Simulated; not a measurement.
# SiO2 (P3_121): a series of runs

The runs below take SiO2 through band structure, with PBEsol, PBE.

Everything below comes from runs of the program. Logs are shortened: lines on timing, memory, paths and dates and some standing lists are left out, and cuts for length are marked.

**1. The structure**

It takes space group P3_121 (No. 152, trigonal). The conventional cell has a = 4.915 Å, b = 4.915 Å, c = 5.431 Å, α = 90.00°, β = 90.00°, γ = 120.00°. Around Si (site symmetry 2) lie 4 O at 1.61 to 1.62 Å. Around O (site symmetry 1) lie 2 Si at 1.61 to 1.62 Å.

The cell comes from a database or a generator and needn't be the stable form of this composition.

**2. Band structure, PBEsol**

The input, input.yaml:

```yaml
crystal:
  lattice:
    - [4.9149661767, 0.0, 0.0]
    - [-2.4574830884, 4.2564855678, 0.0]
    - [0.0, 0.0, 5.43130114]
  atoms:
    - { symbol: Si, position: [0.46891141, 0.0, 0.3333333333] }
    - { symbol: Si, position: [0.0, 0.46891141, 0.6666666667] }
    - { symbol: Si, position: [0.53108859, 0.53108859, 0.0] }
    - { symbol: O, position: [0.85582882, 0.58660571, 0.8817756867] }
    - { symbol: O, position: [0.73077689, 0.14417118, 0.5484423533] }
    - { symbol: O, position: [0.41339429, 0.26922311, 0.21510902] }
    - { symbol: O, position: [0.14417118, 0.73077689, 0.4515576467] }
    - { symbol: O, position: [0.58660571, 0.85582882, 0.1182243133] }
    - { symbol: O, position: [0.26922311, 0.41339429, 0.78489098] }
hamiltonian:
  xc: pbesol
  pseudopotentials: { kind: paw }
kpoints:
  mp_grid: { grid: [6, 6, 5] }
  band_path:
    path:
      - [[0.0, 0.0, 0.0], [0.5, 0.0, 0.0], [0.3333333333, 0.3333333333, 0.0], [0.0, 0.0, 0.0], [0.0, 0.0, 0.5], [0.5, 0.0, 0.5], [0.3333333333, 0.3333333333, 0.5], [0.0, 0.0, 0.5]]
      - [[0.5, 0.0, 0.5], [0.5, 0.0, 0.0]]
      - [[0.3333333333, 0.3333333333, 0.0], [0.3333333333, 0.3333333333, 0.5]]
    npoints: 10
scf:
  occupations: { method: fermi_dirac, width: 0.05 }
  n_extra_bands: 22
output:
  forces: true
  stress: true
  eigenvalues: true
  fatbands: true
```

Potentials or basis: built-in PAW.

Command:

```
> dft run input.yaml --threads 4 --pin off --max-ram 11264MiB --backend cpu --events-out ev --progress --plain --runs-dir out
```

Output:

```text
Warning: RAYON_NUM_THREADS=4 ignored (pool sized by the plan → 4); use --threads N
scf.n_extra_bands = 22 over 24 filled bands (N_el = 48.0): the run solves 46 bands
Engine: dft, aarch64-unknown-linux-gnu
Pseudopotentials: kind: paw
Pseudopotential: Si, paw, valence charge 4, recommended cutoff 420 eV (normal), Si.paw
Pseudopotential: O, paw, valence charge 6, recommended cutoff 420 eV (normal), O.paw
Functional definition: PBEsol
  exchange = pbesol_x
  correlation = pbesol_c
Crystal: 9 atoms, lattice volume = 113.625 Å³
Basis set: ecut = 420 eV, 2209 PW (Γ), exchange–correlation on 72×72×80 points (8 copies of the dense FFT grid, shifted against one another)
Bands: 46, of which v1, the nominal top of the filled ones, is band 24 counted from 1 (23 counted from 0)
Symmetry: 6 space group operations
Space group: P3121 (ITA 152), of the structure as read, at distance tolerance 4.8e-5 Å
k-points: 27 of 180 (time reversal used)
Non-local potential: Si, projectors of the file, l = 0: 2, l = 1: 2, l = 2: 2
Non-local potential: O, projectors of the file, l = 0: 2, l = 1: 2, l = 2: 1
PAW form: soft (Blöchl's): semilocal exchange-correlation on the pseudo side does not see the compensation charge
PAW frozen core: Si, regenerated for the run's functional, and the local potential with it (the file was generated under x = pbe(κ = 0.804, μ = 0.2195149727645171), c = pbe(β = 0.06672455060314922))
PAW frozen core: O, regenerated for the run's functional, and the local potential with it (the file was generated under x = pbe(κ = 0.804, μ = 0.2195149727645171), c = pbe(β = 0.06672455060314922))
PAW one-centre angular grid: Si, 110 points (default); XC on 64 Gauss nodes
PAW one-centre angular grid: O, 110 points (default); XC on 64 Gauss nodes
Initial density: superposition of atomic densities (neutral atoms: chi_scale 0, normalization atom), corrected by the library's trained network
Initial wavefunctions: pseudopotential atomic-orbital guess
Functional: x = pbesol(κ = 0.804, μ = 0.12345679012345678), c = pbesol(β = 0.046)
SCF iter   1: F=—  HF=-5239.863685 eV  |F-HF|=—  |Δ(HF+E_count)|=         —  Δρ=1.22e-2  dr2=1.29e-1  ethr=1.77e-3  ⟨swp⟩=6.0  Hψ=6498  notcnv=0  defer=227
preconditioner: auto → Resta (q_TF=auto, 2.363 Å⁻¹)  ε∞=2.5  [insulator: Δε(μ)=5.714 eV  Ē_g=19.674 eV  σ=0.050 eV  W_gap=1.00  n_scr=22 (ndim 8)  ℏωp=24.1 eV  f_vac=0.113  D(μ)=0.00/eV (n_scr^D=0)  ε∞_Penn≈2.5]
SCF iter   2: F=—  HF=-5239.827710 eV  |F-HF|=—  |Δ(HF+E_count)|=   3.60e-2  Δρ=1.94e-3  dr2=1.53e-3  ethr=2.70e-4  ⟨swp⟩=3.0  Hψ=2262  notcnv=0  defer=419
SCF iter   3: F=—  HF=-5239.827777 eV  |F-HF|=—  |Δ(HF+E_count)|=   6.72e-5  Δρ=7.41e-4  dr2=3.85e-4  ethr=3.19e-6  ⟨swp⟩=2.0  Hψ=1294  notcnv=0  defer=419
SCF iter   4: F=—  HF=-5239.828021 eV  |F-HF|=—  |Δ(HF+E_count)|=   2.44e-4  Δρ=9.62e-5  dr2=1.14e-5  ethr=8.03e-7  ⟨swp⟩=3.0  Hψ=1527  notcnv=0  defer=419
SCF iter   5: F=—  HF=-5239.828031 eV  |F-HF|=—  |Δ(HF+E_count)|=   9.38e-6  Δρ=1.44e-5  dr2=2.70e-7  ethr=2.38e-8  ⟨swp⟩=2.0  Hψ=1241  notcnv=0  defer=419
SCF iter   6: F=-5239.828032 eV  HF=-5239.828032 eV  |F-HF|=2.51e-8  |Δ(HF+E_count)|=   8.58e-7  Δρ=4.68e-6  dr2=1.62e-8  ethr=2.08e-10  ⟨swp⟩=13.6  Hψ=7840  notcnv=0
SCF 1 converged in 6 iterations: F = -5239.828032 eV  dr2 = 1.62e-8
NSCF: frozen V_eff on 93 k-points
SCF converged after 6 iterations
Free energy (F): -5239.828032 eV
Harris-Foulkes:  -5239.828032 eV  (|F-HF|=2.51e-8)
Internal energy: -5239.828032 eV  (E = F + TS)
E sigma→0 (E₀):  -5239.828032 eV
Fermi energy:    5.408654 eV
--- Per-component energies (eV) ---
  E_band       = -210.347762
  E_kinetic    = 1204.934468
  E_local      = -2945.936714  (includes V_loc(G=0)·N_el)
  E_nonlocal   = 363.700437
  E_hartree    = 1051.822251
  E_xc         = -605.186573
  E_vxc        = -706.685871  (∫ρ·V_xc dr)
  E_paw        = -2418.102373  (= ΣΔE_a)
  E_vpaw       = -230.017743  (= ΣTr[D̂ρ^β])
  E_aug_tail   = 0.015599  (compensation charges beyond the density's cutoff)
  E_ewald      = -1891.381536
  E_core_change = 0.306409  (= ΣΔE_core)
  E_smearing   = -0.000000  (= −TS)
  E_closure    = -0.000000  (closes the sum)
  Σ components = -5239.828032   (vs F -5239.828032, Δ=0.00e0)
--- Forces (eV/Å), atoms counted from 1 ---
  atom   1  Si     0.02705172     0.00000000     0.00000000
  atom   2  Si    -0.01352586     0.02342748    -0.00000000
  atom   3  Si    -0.01352586    -0.02342748     0.00000000
  atom   4  O      0.05822664     0.14545400     0.08910634
  atom   5  O      0.09685354    -0.12315275     0.08910634
  atom   6  O     -0.15508018    -0.02230125     0.08910634
  atom   7  O     -0.15508018     0.02230125    -0.08910634
  atom   8  O      0.09685354     0.12315275    -0.08910634
  atom   9  O      0.05822664    -0.14545400    -0.08910634
  max |Σ_I F_I| component: 5.55e-17 eV/Å
--- Stress (GPa, compression-positive) ---
        2.688490       0.000000       0.000000
        0.000000       2.688490      -0.000000
        0.000000      -0.000000       2.395880
  P = ⅓ Tr σ = 2.5910 GPa (25.910 kbar)
--- Band table (eV; the first three rows and the last of 27) ---
  k-point 0: bands = ["-16.9178", "-15.3824", "-15.3824", "-14.7174", "-14.6898", "-14.6898", "-5.8203", "-5.8203", "-3.0158", "-2.9680", "-2.8011", "-2.8011", "-0.5450", "-0.5450", "-0.2823", "-0.0542", "0.9332", "0.9332", "0.9598", "1.4010", "1.4010", "1.7165", "2.1024", "2.1024", "8.2367", "11.5443", "11.5443", "12.0170", "12.0170", "13.2257", "13.9123", "14.4858", "14.8671", "14.8671", "15.5368", "15.5368", "16.3250", "17.1620", "17.1787", "17.1787", "17.2769", "17.2769", "18.8660", "18.8660", "20.1023", "20.7736"]
  k-point 1: bands = ["-16.8393", "-15.8305", "-14.9993", "-14.7167", "-14.7016", "-14.6769", "-6.4871", "-5.0000", "-3.1705", "-3.0436", "-3.0081", "-2.4961", "-0.6321", "-0.3520", "-0.2317", "0.0828", "0.7437", "0.8567", "0.9179", "1.0349", "1.3814", "1.8163", "2.1444", "2.2898", "8.6326", "11.3699", "11.5629", "11.6441", "12.3446", "13.1809", "13.4844", "14.5100", "14.5646", "14.8101", "15.3877", "15.9371", "16.1544", "16.6695", "17.1824", "17.4236", "17.5100", "17.6924", "18.3894", "19.4479", "19.9436", "19.9826"]
  k-point 2: bands = ["-16.6120", "-16.2613", "-14.7736", "-14.7143", "-14.7097", "-14.6682", "-6.8636", "-4.1891", "-3.5496", "-3.1628", "-3.1341", "-2.2552", "-0.4740", "-0.2534", "-0.1952", "0.3044", "0.4974", "0.5727", "0.7124", "0.8844", "1.2316", "2.0613", "2.2856", "2.2986", "9.6120", "10.7546", "11.3238", "11.6412", "12.3532", "12.8235", "13.6960", "14.0656", "14.0724", "15.1449", "15.3209", "15.9784", "16.1547", "16.3248", "16.8503", "17.7328", "17.7955", "17.9850", "18.3509", "19.4272", "19.9957", "20.0176"]
  k-point 26: bands = ["-16.3195", "-15.8008", "-15.5814", "-14.8085", "-14.7671", "-14.7369", "-5.5084", "-5.0207", "-4.1236", "-2.8222", "-2.5785", "-2.5545", "-0.8699", "-0.4234", "-0.4005", "0.4258", "0.4553", "0.4941", "1.3353", "1.3356", "1.5090", "1.7365", "1.7797", "1.9738", "11.2116", "11.8290", "12.0204", "12.3182", "12.4439", "12.5062", "13.2413", "13.3641", "13.8667", "13.9007", "14.1712", "14.4386", "15.7841", "16.2858", "16.9261", "18.2097", "18.5698", "19.1401", "19.1892", "19.5258", "20.0052", "20.1456"]
```

Wall time 21 s (4 threads of Arm Neoverse V1, shared host); peak memory 0.54 GiB.

What came out:

```yaml
Free_energy: -5239.8280 eV
Pressure: 2.6 GPa
Largest_force: 0.180 eV/Å
Band_gap_on_the_k_mesh: 5.83 eV, indirect (least direct gap 6.13 eV)
Band_gap_along_the_path: 5.83 eV, indirect (least direct gap 6.11 eV)
```

Forces on the atoms (eV/Å):
```
Si   0.027  0.000  0.000
Si  -0.014  0.023  0.000
Si  -0.014 -0.023  0.000
O    0.058  0.145  0.089
O    0.097 -0.123  0.089
O   -0.155 -0.022  0.089
O   -0.155  0.022 -0.089
O    0.097  0.123 -0.089
O    0.058 -0.145 -0.089
```

Levels at the corners of the path, in eV from the valence-band top:
| point | band 21 | band 22 | band 23 | band 24 | band 25 | band 26 | band 27 | band 28 |
| --- | --- | --- | --- | --- | --- | --- | --- | --- |
| Γ | -1.01 | -0.69 | -0.31 | -0.31 | 5.83 | 9.13 | 9.13 | 9.61 |
| M | -1.02 | -0.77 | -0.27 | -0.04 | 8.09 | 8.84 | 9.52 | 9.55 |
| K | -1.21 | -0.44 | -0.44 | 0.00 | 8.75 | 8.75 | 9.25 | 10.24 |
| Γ | -1.01 | -0.69 | -0.31 | -0.31 | 5.83 | 9.13 | 9.13 | 9.61 |
| A | -1.20 | -0.22 | -0.22 | -0.09 | 7.78 | 7.78 | 8.87 | 9.54 |
| L | -0.88 | -0.85 | -0.60 | -0.18 | 8.73 | 9.21 | 9.50 | 9.67 |
| H | -0.94 | -0.76 | -0.58 | -0.58 | 8.82 | 9.61 | 9.61 | 9.92 |
| A | -1.20 | -0.22 | -0.22 | -0.09 | 7.78 | 7.78 | 8.87 | 9.54 |
| L | -0.88 | -0.85 | -0.60 | -0.18 | 8.73 | 9.21 | 9.50 | 9.67 |
| M | -1.02 | -0.77 | -0.27 | -0.04 | 8.09 | 8.84 | 9.52 | 9.55 |
| K | -1.21 | -0.44 | -0.44 | 0.00 | 8.75 | 8.75 | 9.25 | 10.24 |
| H | -0.94 | -0.76 | -0.58 | -0.58 | 8.82 | 9.61 | 9.61 | 9.92 |

Caveat: the pressure holds a Pulay correction of +0.6 GPa for the finite cutoff; the PAW data sets come from PBE, with cores solved anew for the run's functional, which leaves a small shift of forces and pressure.

**3. Band structure, PBE**

input.yaml: that of step 2 with these lines changed.

```diff
@@ -16,4 +16,4 @@
 hamiltonian:
-  xc: pbesol
-  pseudopotentials: { kind: paw }
+  xc: pbe
+  pseudopotentials: { kind: nc }
 kpoints:
@@ -33,2 +33,2 @@
   eigenvalues: true
-  fatbands: true
+  fatbands: false
```

Potentials or basis: NC.

Command:

```
> dft run input.yaml --threads 4 --pin off --max-ram 11264MiB --backend cpu --events-out ev --progress --plain --runs-dir out
```

It took 57 s on 4 threads of Arm Neoverse V1, shared host; peak memory 1.6 GiB.

The run converged. Its results:

* Free energy: -3140.8449 eV
* Pressure: 5.6 GPa
* Largest force: 0.281 eV/Å
* Band gap on the k mesh: 5.96 eV, indirect (least direct gap 6.26 eV)
* Band gap along the path: 5.96 eV, indirect (least direct gap 6.24 eV)

Forces on the atoms (eV/Å):
```
Si   0.014  0.000  0.000
Si  -0.007  0.012  0.000
Si  -0.007 -0.012  0.000
O    0.104  0.221  0.138
O    0.139 -0.201  0.138
O   -0.244 -0.020  0.138
O   -0.244  0.020 -0.138
O    0.139  0.201 -0.138
O    0.104 -0.221 -0.138
```

Stress tensor (GPa, compression positive):
```
5.71 0.00 0.00
0.00 5.71 0.00
0.00 0.00 5.51
```

Levels at the corners of the path, in eV from the valence-band top:
```tsv
point	band 21	band 22	band 23	band 24	band 25	band 26	band 27	band 28
Γ	-0.99	-0.69	-0.30	-0.30	5.96	9.28	9.28	9.74
M	-1.01	-0.76	-0.27	-0.04	8.21	8.96	9.65	9.69
K	-1.20	-0.43	-0.43	0.00	8.87	8.87	9.38	10.38
Γ	-0.99	-0.69	-0.30	-0.30	5.96	9.28	9.28	9.74
A	-1.19	-0.22	-0.22	-0.09	7.90	7.90	9.04	9.67
L	-0.87	-0.84	-0.59	-0.18	8.83	9.31	9.65	9.82
H	-0.93	-0.75	-0.57	-0.57	8.90	9.76	9.76	10.05
A	-1.19	-0.22	-0.22	-0.09	7.90	7.90	9.04	9.67
L	-0.87	-0.84	-0.59	-0.18	8.83	9.31	9.65	9.82
M	-1.01	-0.76	-0.27	-0.04	8.21	8.96	9.65	9.69
K	-1.20	-0.43	-0.43	0.00	8.87	8.87	9.38	10.38
H	-0.93	-0.75	-0.57	-0.57	8.90	9.76	9.76	10.05
```
